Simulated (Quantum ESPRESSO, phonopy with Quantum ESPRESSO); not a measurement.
# PbSe (Fm-3m): a volume series of phonon spectra, part 4 of 6

Which modes of PbSe drive its thermal expansion?

Experimental results on record:
- heat capacity C_P per formula unit 50 J/mol/K near room temperature (given in “The role of ionized impurity scattering on the thermoelectric performances of rock salt AgPbmSnSe2+m”, 2016, arxiv:1604.03822)

Quantum ESPRESSO 7.5; DFT LDA, scalar-relativistic, plane waves, GBRV ultrasoft pseudopotentials.

So far. Step 3 (Finding the static equilibrium): After the last step pw.x solved the final cell once more on a basis chosen for it, which moves the energy without moving the atoms. Step 4 (Ground state at this cell): On a basis chosen for the relaxed cell the pressure is 0.01 GPa, small enough for phonons.

**5. Forces on a displaced cell, k-mesh 6×6×6**

One atom (for the harmonic constants) or a pair of atoms (for the cubic ones) is moved by a few hundredths of an ångström; the forces on all atoms give a column of force constants. The threshold is tight because the forces are small.

System of this step: PbSe. Symmetry: Imm2, No. 44, orthorhombic system. Conventional cell: a = 8.536 Å, b = 12.072 Å, c = 8.536 Å, α = 90.00°, β = 90.00°, γ = 90.00°. Pb has 6 Se at 3.02 Å nearest. Nearest to Pb lie 6 Se at 3.02 Å. Nearest to Pb lie 6 Se at 3.02 to 3.03 Å. Nearest to Pb lie 6 Se at 3.00 to 3.02 Å. Se has 6 Pb at 3.00 to 3.03 Å nearest. Se has 6 Pb at 3.02 Å nearest. Farther neighbours and most contacts between anions are not listed.

The input, disp-00002.in:

```
&control
   calculation = 'scf'
   prefix = 'x'
   outdir = './tmp'
   pseudo_dir = './pseudo'
   tprnfor = .true.
   disk_io = 'none'
/
&system
   ibrav = 0
   nat = 16
   ntyp = 2
   ecutwfc = 40.0
   ecutrho = 240.0
   occupations = 'smearing'
   smearing = 'gaussian'
   degauss = 0.002
/
&electrons
   conv_thr = 1.0d-11
   mixing_beta = 0.7
   electron_maxstep = 100
/
ATOMIC_SPECIES
 Pb    207.2000  Pb.upf
 Se     78.9710  Se.upf
CELL_PARAMETERS angstrom
     0.000000000    6.036181964    6.036181964
     6.036181964    0.000000000    6.036181964
     6.036181964    6.036181964    0.000000000
ATOMIC_POSITIONS crystal
 Pb     0.000000000   0.000000000   0.000000000
 Pb     0.500000000   0.000000000   0.000000000
 Pb     0.000000000   0.500000000   0.000000000
 Pb     0.500000000   0.500000000   0.000000000
 Pb     0.000000000   0.000000000   0.500000000
 Pb     0.500000000   0.000000000   0.500000000
 Pb     0.000000000   0.500000000   0.500000000
 Pb     0.500000000   0.500000000   0.500000000
 Se     0.252342894   0.250000000   0.250000000
 Se     0.750000000   0.250000000   0.250000000
 Se     0.250000000   0.750000000   0.250000000
 Se     0.750000000   0.750000000   0.250000000
 Se     0.250000000   0.250000000   0.750000000
 Se     0.750000000   0.250000000   0.750000000
 Se     0.250000000   0.750000000   0.750000000
 Se     0.750000000   0.750000000   0.750000000
K_POINTS automatic
 6 6 6 0 0 0
```

Started as:

```console
$ OMP_NUM_THREADS=1 mpirun -n 4 pw.x -nk 4 -in disp-00002.in > disp-00002.out
```

The program printed:

```text
[banner, memory and clock lines left out]
Program PWSCF v.7.5

     Message from routine setup:
     using ibrav=0 with symmetry is DISCOURAGED, use correct ibrav instead

     G-vector sticks info

     bravais-lattice index     =            0
     lattice parameter (alat)  =      16.1316  a.u.
     unit-cell volume          =    2968.3395 (a.u.)^3
     number of atoms/cell      =           16
     number of atomic types    =            2
     number of electrons       =       160.00
     number of Kohn-Sham states=           96
     kinetic-energy cutoff     =      40.0000  Ry
     charge density cutoff     =     240.0000  Ry
     scf convergence threshold =      1.0E-11
     mixing beta               =       0.7000
     number of iterations used =            8  plain     mixing
     Exchange-correlation= SLA  PZ   NOGX NOGC
                           (   1   1   0   0   0   0   0)

     celldm(1)=  16.131553  celldm(2)=   0.000000  celldm(3)=   0.000000
     celldm(4)=   0.000000  celldm(5)=   0.000000  celldm(6)=   0.000000

     crystal axes: (cart. coord. in units of alat)
               a(1) = (   0.000000   0.707107   0.707107 )
               a(2) = (   0.707107   0.000000   0.707107 )
               a(3) = (   0.707107   0.707107   0.000000 )

     reciprocal axes: (cart. coord. in units 2 pi/alat)
               b(1) = ( -0.707107  0.707107  0.707107 )
               b(2) = (  0.707107 -0.707107  0.707107 )
               b(3) = (  0.707107  0.707107 -0.707107 )

     PseudoPot. # 1 for Pb read from file:
     ./pseudo/Pb.upf
     Pseudo is Ultrasoft + core correction, Zval = 14.0
     Using radial grid of  899 points,  6 beta functions with:
                l(1) =   0
                l(2) =   0
                l(3) =   1
                l(4) =   1
                l(5) =   2
                l(6) =   2
     Q(r) pseudized with  6 coefficients,  rinner =    1.000   1.000   1.000
                                                       1.000   1.000

     PseudoPot. # 2 for Se read from file:
     ./pseudo/Se.upf
     Pseudo is Ultrasoft + core correction, Zval =  6.0
     Using radial grid of  877 points,  6 beta functions with:
                l(1) =   0
                l(2) =   0
                l(3) =   1
                l(4) =   1
                l(5) =   2
                l(6) =   2
     Q(r) pseudized with  8 coefficients,  rinner =    1.300   1.300   1.300
                                                       1.300   1.300

     atomic species   valence    mass     pseudopotential
     Pb               14.00   207.20000     Pb( 1.00)
     Se                6.00    78.97100     Se( 1.00)

      4 Sym. Ops. (no inversion) found ( 2 have fractional translation)

   Cartesian axes

     site n.     atom                  positions (alat units)
         1        Pb     tau(   1) = (   0.0000000   0.0000000   0.0000000  )
         2        Pb     tau(   2) = (   0.0000000   0.3535534   0.3535534  )
         3        Pb     tau(   3) = (   0.3535534   0.0000000   0.3535534  )
         4        Pb     tau(   4) = (   0.3535534   0.3535534   0.7071068  )
         5        Pb     tau(   5) = (   0.3535534   0.3535534   0.0000000  )
         6        Pb     tau(   6) = (   0.3535534   0.7071068   0.3535534  )
         7        Pb     tau(   7) = (   0.7071068   0.3535534   0.3535534  )
         8        Pb     tau(   8) = (   0.7071068   0.7071068   0.7071068  )
         9        Se     tau(   9) = (   0.3535534   0.3552101   0.3552101  )
        10        Se     tau(  10) = (   0.3535534   0.7071068   0.7071068  )
        11        Se     tau(  11) = (   0.7071068   0.3535534   0.7071068  )
        12        Se     tau(  12) = (   0.7071068   0.7071068   1.0606602  )
        13        Se     tau(  13) = (   0.7071068   0.7071068   0.3535534  )
        14        Se     tau(  14) = (   0.7071068   1.0606602   0.7071068  )
        15        Se     tau(  15) = (   1.0606602   0.7071068   0.7071068  )
        16        Se     tau(  16) = (   1.0606602   1.0606602   1.0606602  )

     number of k points=    46  Gaussian smearing, width (Ry)=  0.0020
                       cart. coord. in units 2pi/alat
        k(    1) = (   0.0000000   0.0000000   0.0000000), wk =   0.0092593
        k(    2) = (   0.1178511   0.1178511  -0.1178511), wk =   0.0370370
        k(    3) = (   0.2357023   0.2357023  -0.2357023), wk =   0.0370370
        k(    4) = (  -0.3535534  -0.3535534   0.3535534), wk =   0.0185185
        k(    5) = (   0.2357023   0.0000000  -0.0000000), wk =   0.0185185
        k(    6) = (   0.3535534   0.1178511  -0.1178511), wk =   0.0370370
        k(    7) = (  -0.2357023  -0.4714045   0.4714045), wk =   0.0370370
        k(    8) = (  -0.1178511  -0.3535534   0.3535534), wk =   0.0370370
        k(    9) = (   0.0000000  -0.2357023   0.2357023), wk =   0.0185185
        k(   10) = (   0.4714045   0.0000000  -0.0000000), wk =   0.0185185
        k(   11) = (  -0.1178511  -0.5892557   0.5892557), wk =   0.0370370
        k(   12) = (  -0.0000000  -0.4714045   0.4714045), wk =   0.0185185
        k(   13) = (  -0.7071068   0.0000000   0.0000000), wk =   0.0092593
        k(   14) = (  -0.2357023  -0.4714045   0.7071068), wk =   0.0740741
        k(   15) = (  -0.1178511  -0.3535534   0.5892557), wk =   0.0740741
        k(   16) = (  -0.7071068   0.2357023   0.0000000), wk =   0.0370370
[...]
k(   39) = (  -0.4714045  -0.2357023  -0.7071068), wk =   0.0740741
        k(   40) = (   0.7071068   0.4714045  -0.2357023), wk =   0.0370370
        k(   41) = (  -0.7071068   0.4714045   0.2357023), wk =   0.0370370
        k(   42) = (  -0.3535534  -0.1178511  -0.5892557), wk =   0.0370370
        k(   43) = (   0.3535534   0.1178511  -0.5892557), wk =   0.0370370
        k(   44) = (  -0.5892557   0.3535534   0.1178511), wk =   0.0740741
        k(   45) = (   0.2357023  -0.7071068   0.0000000), wk =   0.0370370
        k(   46) = (  -0.0000000  -0.2357023  -0.7071068), wk =   0.0370370

     Dense  grid:   186437 G-vectors     FFT dimensions: (  80,  80,  80)

     Smooth grid:   101549 G-vectors     FFT dimensions: (  72,  72,  72)

     Check: negative core charge=   -0.000003

     Initial potential from superposition of free atoms

     starting charge     159.9852, renormalised to     160.0000

     negative rho (up, down):  1.341E-01 0.000E+00
     Starting wfcs are  104 randomized atomic wfcs

     per-process dynamical memory:   394.0 Mb

     Self-consistent Calculation

     iteration #  1     ecut=    40.00 Ry     beta= 0.70
[...]
End of self-consistent calculation

          k = 0.0000 0.0000 0.0000 ( 12627 PWs)   bands (ev):

    -8.4683  -8.4683  -8.4683  -8.3315  -8.3315  -8.3315  -8.3315  -8.3314
    -8.3314  -8.3314  -8.3313  -8.3215  -8.3214  -8.3213  -8.3015  -8.3014
    -8.2997  -8.2993  -8.2988  -8.2964  -8.2962  -8.2957  -8.2954  -8.2785
    -8.2785  -8.2784  -8.2595  -8.2593  -8.2592  -8.2592  -8.2591  -8.2591
    -8.2590  -8.2589  -8.2442  -8.2441  -8.2440  -8.2439  -8.2439  -8.2436
    -5.4941  -4.3173  -4.3170  -4.3170  -4.3170  -3.8733  -3.8732  -3.8731
    -0.6417  -0.6416  -0.6416  -0.6414   0.9172   0.9172   0.9174   2.1240
     3.1421   3.1422   3.1422   5.0038   5.0039   5.0039   5.0040   5.0040
     5.0041   6.4548   6.4550   6.4550   6.9148   6.9148   6.9148   6.9149
     6.9150   6.9150   6.9150   6.9150   8.5175   8.5177   8.5201   8.5201
     8.5614   8.5615   8.5637   8.5640  10.0196  10.0197  10.0197  10.0197
    10.0197  10.0198  10.0199  10.0201  11.9652  11.9652  11.9652  13.1906

          k = 0.1179 0.1179-0.1179 ( 12660 PWs)   bands (ev):

    -8.4590  -8.4589  -8.4589  -8.3395  -8.3393  -8.3393  -8.3294  -8.3294
    -8.3277  -8.3276  -8.3276  -8.3187  -8.3186  -8.3185  -8.3032  -8.3032
    -8.2986  -8.2975  -8.2968  -8.2964  -8.2947  -8.2940  -8.2936  -8.2814
    -8.2813  -8.2813  -8.2635  -8.2633  -8.2633  -8.2620  -8.2619  -8.2586
[...]
k = 0.2357 0.2357-0.2357 ( 12704 PWs)   bands (ev):

[...]
k =-0.3536-0.3536 0.3536 ( 12716 PWs)   bands (ev):

[...]
k = 0.2357 0.0000-0.0000 ( 12699 PWs)   bands (ev):

[...]
k = 0.3536 0.1179-0.1179 ( 12684 PWs)   bands (ev):

[...]
k =-0.2357-0.4714 0.4714 ( 12657 PWs)   bands (ev):

[...]
k =-0.1179-0.3536 0.3536 ( 12691 PWs)   bands (ev):

[...]
k = 0.0000-0.2357 0.2357 ( 12700 PWs)   bands (ev):

[...]
k = 0.4714 0.0000-0.0000 ( 12671 PWs)   bands (ev):

[...]
k =-0.1179-0.5893 0.5893 ( 12676 PWs)   bands (ev):

[...]
k =-0.0000-0.4714 0.4714 ( 12678 PWs)   bands (ev):

[...]
k =-0.7071 0.0000 0.0000 ( 12686 PWs)   bands (ev):

[...]
k =-0.2357-0.4714 0.7071 ( 12690 PWs)   bands (ev):

[...]
k =-0.1179-0.3536 0.5893 ( 12692 PWs)   bands (ev):

[...]
k =-0.7071 0.2357 0.0000 ( 12670 PWs)   bands (ev):

[...]
k = 0.1179 0.1179 0.1179 ( 12660 PWs)   bands (ev):

[...]
k = 0.2357 0.2357 0.2357 ( 12704 PWs)   bands (ev):

[...]
k =-0.3536-0.3536-0.3536 ( 12716 PWs)   bands (ev):

[...]
k =-0.0000 0.2357 0.0000 ( 12699 PWs)   bands (ev):

[...]
k = 0.1179 0.3536 0.1179 ( 12684 PWs)   bands (ev):

[...]
k =-0.1179-0.3536 0.1179 ( 12684 PWs)   bands (ev):

[...]
k =-0.3536-0.1179-0.1179 ( 12684 PWs)   bands (ev):

[...]
k =-0.4714-0.2357-0.4714 ( 12657 PWs)   bands (ev):

[...]
k = 0.4714 0.2357-0.4714 ( 12657 PWs)   bands (ev):

[...]
k = 0.2357 0.4714 0.4714 ( 12657 PWs)   bands (ev):

[...]
k =-0.3536-0.1179-0.3536 ( 12691 PWs)   bands (ev):

[...]
k = 0.3536 0.1179-0.3536 ( 12691 PWs)   bands (ev):

[...]
k = 0.1179 0.3536 0.3536 ( 12691 PWs)   bands (ev):

[...]
k =-0.2357-0.0000-0.2357 ( 12700 PWs)   bands (ev):

[...]
k = 0.0000 0.2357 0.2357 ( 12700 PWs)   bands (ev):

[...]
k =-0.0000 0.4714 0.0000 ( 12671 PWs)   bands (ev):

[...]
k =-0.5893-0.1179-0.5893 ( 12676 PWs)   bands (ev):

[...]
k = 0.5893 0.1179-0.5893 ( 12676 PWs)   bands (ev):

[...]
k = 0.1179 0.5893 0.5893 ( 12676 PWs)   bands (ev):

[...]
k =-0.4714-0.0000-0.4714 ( 12678 PWs)   bands (ev):

[...]
k = 0.0000 0.4714 0.4714 ( 12678 PWs)   bands (ev):

[...]
k =-0.0000-0.7071 0.0000 ( 12686 PWs)   bands (ev):

[...]
k =-0.4714-0.2357-0.7071 ( 12690 PWs)   bands (ev):

[...]
k = 0.7071 0.4714-0.2357 ( 12690 PWs)   bands (ev):

[...]
k =-0.7071 0.4714 0.2357 ( 12690 PWs)   bands (ev):

[...]
k =-0.3536-0.1179-0.5893 ( 12692 PWs)   bands (ev):

[...]
k = 0.3536 0.1179-0.5893 ( 12692 PWs)   bands (ev):

[...]
k =-0.5893 0.3536 0.1179 ( 12692 PWs)   bands (ev):

[...]
k = 0.2357-0.7071 0.0000 ( 12670 PWs)   bands (ev):

[...]
k =-0.0000-0.2357-0.7071 ( 12670 PWs)   bands (ev):

[...]
-8.2701  -8.2696  -8.2696  -8.2694  -8.2592  -8.2585  -8.2482  -8.2482
    -4.7718  -4.7657  -4.6082  -4.6082  -4.1072  -4.1071  -3.9142  -3.9135
    -0.0869  -0.0868   0.0728   0.0737   0.3093   0.3094   0.7247   0.7333
     4.0328   4.0377   4.3028   4.3030   4.4526   4.4579   5.1528   5.1528
     5.5253   5.5301   5.6761   5.6762   6.0426   6.0467   6.5942   6.5942
     6.8887   6.8998   7.5269   7.5271   7.5908   7.5909   7.6260   7.6275
     9.9147   9.9150   9.9588   9.9592  10.1163  10.1195  10.6097  10.6253
    10.9583  10.9583  11.7625  11.7628  12.3274  12.3323  12.6516  12.6651

     the Fermi energy is     8.5408 ev

!    total energy              =   -1658.35704278 Ry
     estimated scf accuracy    <          2.0E-12 Ry
     smearing contrib. (-TS)   =      -0.00002189 Ry
     internal energy E=F+TS    =   -1658.35702089 Ry

     The total energy is F=E-TS. E is the sum of the following terms:
     one-electron contribution =    -299.87869698 Ry
     hartree contribution      =     255.41758431 Ry
     xc contribution           =    -739.49254233 Ry
     ewald contribution        =    -874.40336589 Ry

     convergence has been achieved in  15 iterations

     negative rho (up, down):  1.314E-01 0.000E+00

     Forces acting on atoms (cartesian axes, Ry/au):

     atom    1 type  1   force =     0.00000026   -0.00007360   -0.00007360
     atom    2 type  1   force =     0.00000007   -0.00000771   -0.00000771
     atom    3 type  1   force =    -0.00000000    0.00016576   -0.00000542
     atom    4 type  1   force =    -0.00000000   -0.00000990    0.00021655
     atom    5 type  1   force =    -0.00000000   -0.00000542    0.00016576
     atom    6 type  1   force =    -0.00000000    0.00021655   -0.00000990
     atom    7 type  1   force =    -0.00000007   -0.00000771   -0.00000771
     atom    8 type  1   force =    -0.00000026   -0.00007360   -0.00007360
     atom    9 type  2   force =     0.00000000   -0.00185890   -0.00185890
     atom   10 type  2   force =     0.00000000    0.00022182    0.00022182
     atom   11 type  2   force =     0.00013021    0.00011141    0.00009139
     atom   12 type  2   force =    -0.00013021    0.00009139    0.00011141
     atom   13 type  2   force =     0.00013021    0.00009139    0.00011141
     atom   14 type  2   force =    -0.00013021    0.00011141    0.00009139
     atom   15 type  2   force =     0.00000000   -0.00003879   -0.00003879
     atom   16 type  2   force =     0.00000000    0.00106589    0.00106589

     Total force =     0.003099     Total SCF correction =     0.000005
     Message from routine punch:
     Nothing written, as per user request (disk_io='none')
```

Elapsed: 20 min, on 4 MPI ranks of Arm Neoverse V1, shared host.

Numbers from this step:

```yaml
gap_on_the_k_mesh: 0.04130 eV
```

**6. A displaced supercell, k-mesh 6×6×6**

One atom (for the harmonic constants) or a pair of atoms (for the cubic ones) is moved by a few hundredths of an ångström; the forces on all atoms give a column of force constants. The threshold is tight because the forces are small.

disp-00001.in, as its differences from disp-00002.in of step 5:

```diff
@@ -31,3 +31,3 @@
 ATOMIC_POSITIONS crystal
- Pb     0.000000000   0.000000000   0.000000000
+ Pb     0.002342894   0.000000000   0.000000000
  Pb     0.500000000   0.000000000   0.000000000
@@ -39,3 +39,3 @@
  Pb     0.500000000   0.500000000   0.500000000
- Se     0.252342894   0.250000000   0.250000000
+ Se     0.250000000   0.250000000   0.250000000
  Se     0.750000000   0.250000000   0.250000000
```

Started as:

```console
$ OMP_NUM_THREADS=1 mpirun -n 4 pw.x -nk 4 -in disp-00001.in > disp-00001.out
```

The program printed:

```text
[banner, memory and clock lines left out]
Program PWSCF v.7.5

     Message from routine setup:
     using ibrav=0 with symmetry is DISCOURAGED, use correct ibrav instead

     G-vector sticks info

     bravais-lattice index     =            0
     lattice parameter (alat)  =      16.1316  a.u.
     unit-cell volume          =    2968.3395 (a.u.)^3
     number of atoms/cell      =           16
     number of atomic types    =            2
[...]
atom    2 type  1   force =     0.00000000    0.00062806    0.00062806
     atom    3 type  1   force =     0.00050014    0.00002174    0.00012749
[...]
atom   15 type  2   force =     0.00000328   -0.00000941   -0.00000941
     atom   16 type  2   force =     0.00000044   -0.00007333   -0.00007333

     Total force =     0.002942     Total SCF correction =     0.000009
     Message from routine punch:
     Nothing written, as per user request (disk_io='none')
[key lines of the parts left out:]
!    total energy              =   -1658.35704480 Ry
the Fermi energy is     8.5408 ev
convergence has been achieved in  14 iterations
```

Wall time 20 min (4 MPI ranks); 81 min of CPU time.

**7. Phonons, k-mesh 12×12×12, supercell k mesh 6×6×6**

This step: DFT LDA, scalar-relativistic, plane waves, GBRV ultrasoft pseudopotentials (phonopy with Quantum ESPRESSO 4.10.0 / 7.5).

Wall time 20 min (8 threads); 2.7 h of CPU time.

Numbers from this step:

* point group: m-3m
* highest frequency: 146.9 cm⁻¹
* Debye temperature from the second moment: 163 K
* lowest frequency on the path: 0 cm⁻¹
* zero-point energy: 0.03081 eV/cell
* Γ frequencies: 0, 0, 0, 41.79, 41.79, 41.79 cm⁻¹ (negative: imaginary)

Phonopy, no LO-TO term. The phonon branches at the labelled points (cm⁻¹):

```csv
point,branch 1,branch 2,branch 3,branch 4,branch 5,branch 6
Γ,0,0,0,42,42,42
halfway,47,47,55,90,93,93
X,33,33,51,79,85,85
halfway,37,46,54,86,89,92
U,43,61,65,100,103,108
jump to K,43,61,65,100,103,108
halfway,40,58,76,100,108,113
Γ,0,0,0,42,42,42
halfway,43,43,74,95,95,107
L,58,58,102,129,129,147
halfway,52,59,87,115,117,129
W,57,58,58,104,104,104
halfway,46,47,56,92,94,95
X,33,33,51,79,85,85
```

The phonon branches as a text plot (rows in cm⁻¹):

```
    144 |                                       *****
    138 |                                      *     *
    132 |                                        *    *
    125 |                   ****             ** * ***
    119 |                  *****               *     ***
    113 |                  ***  *                     ***
    107 |                 **  ***           ***        ****
    101 |                **     *               *****    ****
     95 |     ****     ***       **         *  *     *       *
     89 |     ******* ***                  * **       *       **
     83 |    *     ****     **** **                            **
     77 |            *     *    *  **      **          *
     70 |                          **                   *
     64 |  **             ****** ****    **              *
     58 |       ***     ***     *        ***    **************
     52 | *   **   ******            *  *    ***     *****  * ***
     46 |    *****     *  ****** ****   *   *                *
     40 |* ***    *   ****      *     ** **                   **
     34 |  **      ****          ****      *                    *
     28 |                          ***   **
     21 | *                          *  *
     15 |                            *  *
      9 |
      3 |*                            **
         Γ           X  U|K            Γ         L        W     X
```

Harmonic. Thermo, by row:

```csv
T (K),F_vib (meV/atom),S (J/mol-atom/K),C_V (J/mol-atom/K)
0,15.41,0,0
50,13.56,10.45,15.84
100,4.45,23.84,21.96
150,-10.43,33.1,23.53
200,-29.44,39.96,24.13
250,-51.6,45.38,24.42
300,-76.31,49.85,24.57
350,-103.2,53.64,24.67
400,-131.8,56.94,24.73
450,-162.1,59.86,24.77
500,-193.8,62.47,24.81
550,-226.8,64.83,24.83
600,-261,67,24.85
650,-296.2,68.98,24.86
700,-332.4,70.83,24.87
750,-369.6,72.54,24.88
800,-407.6,74.15,24.89
850,-446.4,75.66,24.89
900,-486,77.08,24.9
950,-526.3,78.43,24.9
1000,-567.3,79.71,24.91
```

Phonopy on the run's constants, 17x17x17 mesh, Gaussian sigma 2.0 cm⁻¹. Modes against wavenumber; read off at these points; values in 1/cm⁻¹/cell:

```csv
wavenumber (cm⁻¹),Pb,Se
-5.0,6.4e-6,0
0.0,8.7e-5,3.0e-5
5.0,0,0
10.0,9.1e-5,2.3e-5
15.0,6.8e-4,1.6e-4
20.0,0.00126,2.2e-4
25.0,0.00331,3.2e-4
30.0,0.00456,2.7e-4
35.0,0.0146,8.6e-4
40.0,0.0322,0.00140
45.0,0.0918,0.00289
48.0,0.108,0.00332
50.0,0.0974,0.00277
55.0,0.0878,0.00351
57.6,0.0955,0.00487
60.0,0.0809,0.00459
65.0,0.0349,0.00398
70.0,0.0224,0.00511
75.0,0.0288,0.00595
80.0,0.0304,0.00841
81.2,0.0320,0.00947
85.0,0.0223,0.0169
90.0,0.0176,0.0311
95.0,0.0137,0.0500
100.0,0.00788,0.0649
105.0,0.00257,0.0840
108.1,0.00187,0.0884
110.0,0.00163,0.0876
115.0,0.00117,0.0799
120.0,6.4e-4,0.0638
125.0,2.0e-4,0.0388
130.0,7.6e-5,0.0211
135.0,3.0e-5,0.0113
140.0,1.0e-5,0.00717
145.0,0,0.00334
150.0,0,1.4e-4
155.0,0,0
```

No LO-TO term. The modes at Γ (shares of kinetic energy by element, %):

```csv
mode,frequency (cm⁻¹),symmetry,Pb %,Se %
1,0.0,T1u,72,28
2,0.0,T1u,72,28
3,0.0,T1u,72,28
4,41.8,T1u,28,72
5,41.8,T1u,28,72
6,41.8,T1u,28,72
```

Displacements in mode 6 (41.8 cm⁻¹), the largest set to 1:
```
Pb1  0.00  0.00 -0.38
Se2  0.00  0.00  1.00
```

No mode is imaginary beyond numerical noise along the path.

The time given is that of the 2 pw.x runs on displaced cells behind this step.

(Continued in part 5 of 6.)

[Logs are printed without paths, hosts, clocks, repeated set-up lines and the standing remarks that a program may print on its own settings, such as how far it seeks lower states.]

[Hosts, paths, dates, database ids (printed as entryN), source tags and the programs' standing remarks are cut or masked in the printed files.]

[A step with changed settings may run another functional than the one named; its input shows which.]

[Of the runs on displaced cells, only some may be shown.]
